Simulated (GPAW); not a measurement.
# ZrS (Fm-3m) in GPAW: a series of runs

One crystal, ZrS, is run at these levels: PBE, PBEsol; tasks: single point.

Program: GPAW 26.7.0. These are calculated values, not measurements. Logs are shortened: lines on timing, memory, paths and dates and some standing lists are left out, and cuts for length are marked. The log counts tension as positive stress, the text compression.

## Step 1: Starting point

It takes space group Fm-3m (No. 225, cubic). The conventional cell has a = 5.250 Å, b = 5.250 Å, c = 5.250 Å, α = 90.00°, β = 90.00°, γ = 90.00°. Zr (site symmetry m-3m) has 6 S at 2.62 Å as nearest neighbours. S (site symmetry m-3m) has 6 Zr at 2.62 Å as nearest neighbours.

## Step 2: Single point, PBE

Input file run.py:

```python
from ase import Atoms
from ase.dft.bandgap import bandgap
from ase.io import write
from ase.units import Bohr, GPa
from gpaw import GPAW, PW
from gpaw.elf import elf_from_dft_calculation

atoms = Atoms(['Zr', 'S'],
              cell=[[0.0, 2.625, 2.625],
                    [2.625, 0.0, 2.625],
                    [2.625, 2.625, 0.0]],
              scaled_positions=[[0.0, 0.0, 0.0],
                                [0.5, 0.5, 0.5]],
              pbc=True)

calc = GPAW(mode=PW(600),
            xc='PBE',
            kpts={'size': (9, 9, 9), 'gamma': True},
            occupations={'name': 'methfessel-paxton', 'order': 0, 'width': 0.028999999999999998},
            nbands=19,
            convergence={'density': 1e-05, 'energy': 1e-05},
            maxiter=150,
            txt='gpaw.txt')
atoms.calc = calc
energy = atoms.get_potential_energy()
forces = atoms.get_forces()
stress = atoms.get_stress()
calc.write('gs.gpw')
write('result.traj', atoms)
print(f'Energy: {energy:.6f} eV')
print('Forces (eV/A):')
print(forces.round(4))
print('Stress (GPa):', (stress / GPa).round(3))
print('Fermi level:', round(calc.get_fermi_level(), 4), 'eV')
print(f'Gap: {bandgap(calc)[0]:.4f} eV, direct: {bandgap(calc, direct=True)[0]:.4f} eV')

# fields on the real-space grid
write('density.cube', atoms, data=calc.get_pseudo_density() * Bohr**3)
write('potential.cube', atoms, data=calc.get_electrostatic_potential())
write('elf.cube', atoms, data=elf_from_dft_calculation(calc).data)
```

Potentials or basis: GPAW PAW data sets (gpaw-data 1.2.1), pw.

Launch:

```console
OMP_NUM_THREADS=1 python run.py
```

gpaw.txt:

```text
__  _  _
 | _ |_)|_||  |
 |__||  | ||/\| - 26.7.0

Input parameters:
  mode=PW(ecut=600.0),
  convergence={'density': 1e-05, 'energy': 1e-05},
  kpts=MonkhorstPack(size=(9, 9, 9), gamma=True),
  maxiter=150,
  nbands=19,
  occupations=Occupations(name='methfessel-paxton', order=0, width=0.028999999999999998),
  xc=XC(name='PBE')

Diagonalizing LCAO Hamiltonian
Converting LCAO to pw mode

               S

       Zr

Atoms  # Å, Bohr magnetons
|   | symbol |        x |        y |        z |    initial magnetic moments |
|---|--------|----------|----------|----------|-----------------------------|
| 0 |     Zr | 0.000000 | 0.000000 | 0.000000 | ( 0.0000,  0.0000,  0.0000) |
| 1 |      S | 2.625000 | 2.625000 | 2.625000 | ( 0.0000,  0.0000,  0.0000) |

Unit cell  # Å
| periodic |        x |        y |        z |  lengths |    angles |
|----------|----------|----------|----------|----------|-----------|
|      yes | 0.000000 | 2.625000 | 2.625000 | 3.712311 | 60.000000 |
|      yes | 2.625000 | 0.000000 | 2.625000 | 3.712311 | 60.000000 |
|      yes | 2.625000 | 2.625000 | 0.000000 | 3.712311 | 60.000000 |

Number of symmetries: 48
[... 51 lines left out ...]

BZ-sampling:
  Number of BZ points: 729
  Number of IBZ points: 35

  Monkhorst-Pack size: [9, 9, 9]
  Monkhorst-Pack shift: [0, 0, 0]

K-points  # in reciprocal-cell coordinates
|     |                                coordinates |     weight |
|-----|--------------------------------------------|------------|
|   0 | (  0.00000000,   0.00000000,   0.00000000) | 0.00137174 |
|   1 | (  0.11111111,   0.11111111,   0.00000000) | 0.00823045 |
|   2 | (  0.11111111,   0.11111111,   0.11111111) | 0.01097394 |
|   3 | (  0.22222222,   0.11111111,   0.11111111) | 0.01646091 |
|   4 | (  0.22222222,   0.22222222,   0.00000000) | 0.00823045 |
|   5 | (  0.22222222,   0.22222222,   0.11111111) | 0.03292181 |
|   6 | (  0.22222222,   0.22222222,   0.22222222) | 0.01097394 |
|   7 | (  0.33333333,   0.22222222,   0.11111111) | 0.03292181 |
|   8 | (  0.33333333,   0.22222222,   0.22222222) | 0.03292181 |
|   9 | (  0.33333333,   0.33333333,  -0.33333333) | 0.01646091 |
| ... |                                            |            |
|  34 | (  0.44444444,   0.44444444,   0.44444444) | 0.01097394 |

Plane wave coefficients: 1243
Cutoff: 600.0 eV

Spin-components: 1 (collinear spins)
Bands:           19
Projectors:      11
Spin-degeneracy: 2
Datatype:        complex128

Parallelization:
  kpt:    1
  domain: 1
  band:   1

Density:
  Valence electrons: 18.0
  Components: 1
  Grid points: [21 21 21]
  Charge: 0.0  # |e|

Potential:
  Grid points: [21 21 21]

species:
  Zr:
    name:    Zirconium
    Z:       40.0
    valence: 12
    core:    28
    charge:  0.0  # [|e|]
    compensation charges:
      type: gauss
      rc: 0.40  # [Å]
      lmax: 2
    cutoffs:
      filter: 2.39  # [Å]
      core: 1.59  # [Å]
    projectors
    | kind |    occ | energy [eV] | rcut [Å] |
    |------|--------|-------------|----------|
    |   4s |  2.000 |     -54.478 |    1.323 |
    |   5s |  2.000 |      -4.438 |    1.323 |
    |   4p |  6.000 |     -32.467 |    1.334 |
    |   5p |  0.000 |      -1.470 |    1.334 |
    |   4d |  2.000 |      -3.600 |    1.244 |
    |    d |        |      23.611 |    1.244 |

    Using partial waves for Zr as LCAO basis

  S:
    name:    Sulfur
    Z:       16.0
    valence: 6
    core:    10
    charge:  0.0  # [|e|]
    compensation charges:
      type: gauss
      rc: 0.24  # [Å]
      lmax: 2
    cutoffs:
      filter: 1.77  # [Å]
      core: 1.66  # [Å]
    projectors
    | kind |    occ | energy [eV] | rcut [Å] |
    |------|--------|-------------|----------|
    |   3s |  2.000 |     -17.254 |    0.974 |
    |   3p |  4.000 |      -7.008 |    0.979 |
    |    s |        |       9.957 |    0.974 |
    |    p |        |      20.203 |    0.979 |
    |    d |        |       0.000 |    0.900 |

    Using partial waves for S as LCAO basis

Reference energy: -108751.191133  # eV

eigensolver:
  PPCG
  Converge bands: occupied
  niter=2

density mixing:
  MSR1-Mixer
  Pratt-step length: 0.05
  Maximum mixing coefficient: 0.75
  Old densities: 10
  SVD Regularization: 0.005
  Good broyden scale: 1.0
  Trust region scale: 1.0
  Backstep threshold: 4.0
  History deletion threshold: 6.0
  Fourier metric: weight=20.0, sigma=0.015

occupation numbers:
  Methfessel-Paxton:
    width: 0.0290  # eV
    order: 0

poisson solver:
  ecut: 4800.0  # eV

xc functional:
  name: PBE with 2 nearest neighbor stencil

convergence criteria:
- Maximum integral of absolute [dens]ity change: 1e-05 electrons / valence electron
- Maximum [total energy] change in last 3 cyles: 1e-05 eV / valence electron
- Maximum integral of absolute [eigenst]ate change: 4e-08 eV^2 / valence electron
maximum number of iterations: 150

SCF iterations
|iter     | |      energy | eigst |  dens |
|---------|-|-------------|-------|-------|
|iter:   1| |  -14.416698 | +0.33 |       |
|iter:   2| |  -14.399221 | -1.73 | -1.35 |
|iter:   3| |  -14.306966 | -1.90 | -1.39 |
|iter:   4| |  -14.310713 | -3.26 | -1.90 |
|iter:   5| |  -14.312404 | -3.77 | -2.20 |
|iter:   6| |  -14.312413 | -5.42 | -3.29 |
|iter:   7| |  -14.312414c| -6.80 | -4.06 |
|iter:   8| |  -14.312414c| -7.50c| -4.45 |
|iter:   9| |  -14.312414c| -9.15c| -5.83c|

Converged in 9 steps
Energy contributions relative to reference atoms: (reference = -108751.191133)

Energy contributions:
  Kinetic:           7.712724
  Coulomb:          -7.818784
  Zero:              0.384524
  External:          0.000000
  Xc:              -14.590385
  Entropy:          -0.000987
  Spinorbit:         0.000000
  ----------------------------
  Free energy:     -14.312908
  Extrapolated:    -14.312414

dipole moment: (-19.136472, -19.136472, -19.136472)  # |e|*Ang

Fermi level: 11.226
Eigenvalues  # (at kpt = [0.000, 0.000, 0.000])
| band index |      eig [eV] | occ [0-2] |
|------------|---------------|-----------|
|          0 |       -38.759 |     2.000 |
|        ... |               |           |
|          5 |         7.702 |     2.000 |
|          6 |         7.702 |     2.000 |
|          7 |         7.702 |     2.000 |
|          8 |         9.913 |     2.000 |
|          9 |         9.913 |     2.000 |
|         10 |         9.913 |     2.000 |
|         11 |        10.588 |     2.000 |
|         12 |        10.588 |     2.000 |
|         13 |        13.107 |     0.000 |
|         14 |        18.481 |     0.000 |
|         15 |        23.344 |     0.000 |
|         16 |        23.344 |     0.000 |
|         17 |        23.344 |     0.000 |
|         18 |        27.670 |     0.000 |

No gap
No difference between direct/indirect transitions

Forces  # eV/Ang
|       x |        y |        z |
|---------|----------|----------|
| 0.00000 |  0.00000 |  0.00000 |  # Zr   0
| 0.00000 | -0.00000 | -0.00000 |  # S    1

Stress tensor  # eV/Ang^3
|         x |         y |        z |
|-----------|-----------|----------|
|  0.014598 | -0.000000 | 0.000000 |
| -0.000000 |  0.014598 | 0.000000 |
|  0.000000 |  0.000000 | 0.014598 |

# Writing to gs.gpw (mode='')
```

Wall time 14 s (1 thread of Arm Neoverse V2, shared host); peak memory 0.15 GiB.

What came out:

| Item | Value |
| --- | --- |
| Free energy | -14.3129 eV |
| Pressure | -2.3 GPa |
| Band gap on the k mesh | none (metal or under the smearing width) |

## Step 3: Single point, PBE

Input file run.py:

```python
from ase.dft.bandgap import bandgap
from ase.io import read, write
from ase.units import GPa
from gpaw import GPAW, PW

atoms = read('POSCAR')

calc = GPAW(mode=PW(600),
            xc='PBE',
            kpts={'size': (9, 9, 9), 'gamma': True},
            occupations={'name': 'methfessel-paxton', 'order': 0, 'width': 0.03},
            nbands=19,
            convergence={'density': 1e-05, 'energy': 1e-05},
            maxiter=150,
            txt='gpaw.txt')
atoms.calc = calc
energy = atoms.get_potential_energy()
forces = atoms.get_forces()
stress = atoms.get_stress()
calc.write('gs.gpw')
write('result.traj', atoms)
print(f'Energy: {energy:.6f} eV')
print('Forces (eV/A):')
print(forces.round(4))
print('Stress (GPa):', (stress / GPa).round(3))
print('Fermi level:', round(calc.get_fermi_level(), 4), 'eV')
print(f'Gap: {bandgap(calc)[0]:.4f} eV, direct: {bandgap(calc, direct=True)[0]:.4f} eV')
```

Input file POSCAR:

```
ZrS
1.0
    0.0000000000      2.6250000000      2.6250000000
    2.6250000000      0.0000000000      2.6250000000
    2.6250000000      2.6250000000      0.0000000000
Zr S
1 1
Direct
    0.0000000000      0.0000000000      0.0000000000
    0.5000000000      0.5000000000      0.5000000000
```

Potentials or basis: GPAW PAW data sets (gpaw-data 1.2.1), pw.

Launch:

```console
OMP_NUM_THREADS=1 python run.py
```

gpaw.txt:

```text
__  _  _
 | _ |_)|_||  |
 |__||  | ||/\| - 26.7.0

Input parameters:
  mode=PW(ecut=600.0),
  convergence={'density': 1e-05, 'energy': 1e-05},
  kpts=MonkhorstPack(size=(9, 9, 9), gamma=True),
  maxiter=150,
  nbands=19,
  occupations=Occupations(name='methfessel-paxton', order=0, width=0.03),
  xc=XC(name='PBE')

Diagonalizing LCAO Hamiltonian
Converting LCAO to pw mode

               S

       Zr

Atoms  # Å, Bohr magnetons
|   | symbol |        x |        y |        z |    initial magnetic moments |
|---|--------|----------|----------|----------|-----------------------------|
| 0 |     Zr | 0.000000 | 0.000000 | 0.000000 | ( 0.0000,  0.0000,  0.0000) |
| 1 |      S | 2.625000 | 2.625000 | 2.625000 | ( 0.0000,  0.0000,  0.0000) |

Unit cell  # Å
| periodic |        x |        y |        z |  lengths |    angles |
|----------|----------|----------|----------|----------|-----------|
|      yes | 0.000000 | 2.625000 | 2.625000 | 3.712311 | 60.000000 |
|      yes | 2.625000 | 0.000000 | 2.625000 | 3.712311 | 60.000000 |
|      yes | 2.625000 | 2.625000 | 0.000000 | 3.712311 | 60.000000 |

Number of symmetries: 48
Symmetry operations  # r_c * U_cc + t_c -> r_c
|    | kind |            matrix            |
|----|------|------------------------------|
|  0 |  σ   |  1, 0, 0,  1, 0,-1,  1,-1, 0 |
|  1 |  C2  |  1, 0, 0,  1,-1, 0,  1, 0,-1 |
|  2 |  E   |  1, 0, 0,  0, 1, 0,  0, 0, 1 |
|  3 |  σ   |  1, 0, 0,  0, 0, 1,  0, 1, 0 |
|  4 |  C4  |  1, 0,-1,  1, 0, 0,  1,-1, 0 |
|  5 |  S6  |  1, 0,-1,  1,-1, 0,  1, 0, 0 |
|  6 |  σ   |  1, 0,-1,  0, 1,-1,  0, 0,-1 |
|  7 |  C3  |  1, 0,-1,  0, 0,-1,  0, 1,-1 |
[... 173 lines left out ...]
SCF iterations
|iter     | |      energy | eigst |  dens |
|---------|-|-------------|-------|-------|
|iter:   1| |  -14.416715 | +0.33 |       |
|iter:   2| |  -14.399236 | -1.73 | -1.35 |
|iter:   3| |  -14.306982 | -1.90 | -1.39 |
|iter:   4| |  -14.310729 | -3.26 | -1.90 |
|iter:   5| |  -14.312420 | -3.77 | -2.20 |
|iter:   6| |  -14.312429 | -5.42 | -3.29 |
|iter:   7| |  -14.312430c| -6.80 | -4.06 |
|iter:   8| |  -14.312430c| -7.50c| -4.45 |
|iter:   9| |  -14.312430c| -9.15c| -5.83c|

Converged in 9 steps
Energy contributions relative to reference atoms: (reference = -108751.191133)

Energy contributions:
  Kinetic:           7.712744
  Coulomb:          -7.818797
  Zero:              0.384524
  External:          0.000000
  Xc:              -14.590390
  Entropy:          -0.001023
  Spinorbit:         0.000000
  ----------------------------
  Free energy:     -14.312942
  Extrapolated:    -14.312430

dipole moment: (-19.136472, -19.136472, -19.136472)  # |e|*Ang

Fermi level: 11.225
Eigenvalues  # (at kpt = [0.000, 0.000, 0.000])
| band index |      eig [eV] | occ [0-2] |
|------------|---------------|-----------|
|          0 |       -38.759 |     2.000 |
|        ... |               |           |
|          5 |         7.702 |     2.000 |
|          6 |         7.702 |     2.000 |
|          7 |         7.702 |     2.000 |
|          8 |         9.913 |     2.000 |
|          9 |         9.913 |     2.000 |
|         10 |         9.913 |     2.000 |
|         11 |        10.588 |     2.000 |
|         12 |        10.588 |     2.000 |
|         13 |        13.107 |     0.000 |
|         14 |        18.481 |     0.000 |
|         15 |        23.344 |     0.000 |
|         16 |        23.344 |     0.000 |
|         17 |        23.344 |     0.000 |
|         18 |        27.670 |     0.000 |

No gap
No difference between direct/indirect transitions

Forces  # eV/Ang
|        x |       y |        z |
|----------|---------|----------|
| -0.00000 | 0.00000 |  0.00000 |  # Zr   0
|  0.00000 | 0.00000 | -0.00000 |  # S    1

Stress tensor  # eV/Ang^3
|         x |         y |         z |
|-----------|-----------|-----------|
|  0.014598 | -0.000000 | -0.000000 |
| -0.000000 |  0.014598 | -0.000000 |
| -0.000000 | -0.000000 |  0.014598 |

# Writing to gs.gpw (mode='')
```

stdout:

```text
Energy: -14.312430 eV
Forces (eV/A):
[[-0.  0.  0.]
 [ 0.  0. -0.]]
Stress (GPa): [ 2.339  2.339  2.339 -0.    -0.    -0.   ]
Fermi level: 11.2253 eV
Gap: 0.0000 eV, direct: 0.0000 eV
```

Wall time 14 s (1 thread of Arm Neoverse V2, shared host); peak memory 0.15 GiB.

What came out:

```yaml
Free_energy: -14.3129 eV
Pressure: -2.3 GPa
Band_gap_on_the_k_mesh: none (metal or under the smearing width)
```

Levels at points of the mesh, in eV from the Fermi level:
```
           k point  band 7  band 8  band 9  band 10  band 11  band 12
(0.00, 0.00, 0.00)   -3.52   -3.52   -1.31    -1.31    -1.31    -0.64
```

## Step 4: Single point, PBEsol

Edit run.py of step 3 so:

```diff
@@ -3,10 +3,12 @@
 from ase.units import GPa
-from gpaw import GPAW, PW
+from gpaw import GPAW, PW, setup_paths
 
-atoms = read('POSCAR')
+setup_paths.insert(0, '.')
+
+atoms = read('ZrS.xyz')
 
 calc = GPAW(mode=PW(600),
-            xc='PBE',
+            xc='PBEsol',
             kpts={'size': (9, 9, 9), 'gamma': True},
-            occupations={'name': 'methfessel-paxton', 'order': 0, 'width': 0.03},
+            occupations={'name': 'methfessel-paxton', 'order': 0, 'width': 0.05},
             nbands=19,
```

Input file ZrS.xyz:

```xyz
2
Lattice="0.0000000000 2.6250000000 2.6250000000 2.6250000000 0.0000000000 2.6250000000 2.6250000000 2.6250000000 0.0000000000" Properties=species:S:1:pos:R:3 pbc="T T T"
Zr     0.0000000000      0.0000000000      0.0000000000
S      2.6250000000      2.6250000000      2.6250000000
```

Potentials or basis: PAW data sets generated in the run's folder for this functional, pw.

Launch:

```console
gpaw-setup -f PBEsol S Zr
OMP_NUM_THREADS=1 python run.py
```

Run time: 15 s. Hardware: 1 thread of Arm Neoverse V2, shared host; peak memory 0.15 GiB.

The run converged. Its results:

| Item | Value |
| --- | --- |
| Free energy | -15.3714 eV |
| Pressure | -7.1 GPa |
| Band gap on the k mesh | none (metal or under the smearing width) |

Levels at points of the mesh, in eV from the Fermi level:
| k point | band 7 | band 8 | band 9 | band 10 | band 11 | band 12 |
| --- | --- | --- | --- | --- | --- | --- |
| (0.00, 0.00, 0.00) | -3.45 | -3.45 | -1.31 | -1.31 | -1.31 | -0.64 |

## Step 5: Overview

| level | potentials or basis | smearing | gap on the mesh (eV) | pressure (GPa) |
| --- | --- | --- | --- | --- |
| PBE | GPAW PAW data sets (gpaw-data 1.2.1), pw | gaussian 0.029 eV | none | -2.3 |
| PBE | GPAW PAW data sets (gpaw-data 1.2.1), pw | gaussian 0.03 eV | none | -2.3 |
| PBEsol | PAW data sets generated in the run's folder for this functional, pw | gaussian 0.05 eV | none | -7.1 |

Alike in all rows: task single point; no spin polarisation; cell as given; k mesh 9 × 9 × 9; cutoff (eV) 600.

Total energies depend on the potentials used, so only differences within one code and one set of settings carry meaning.
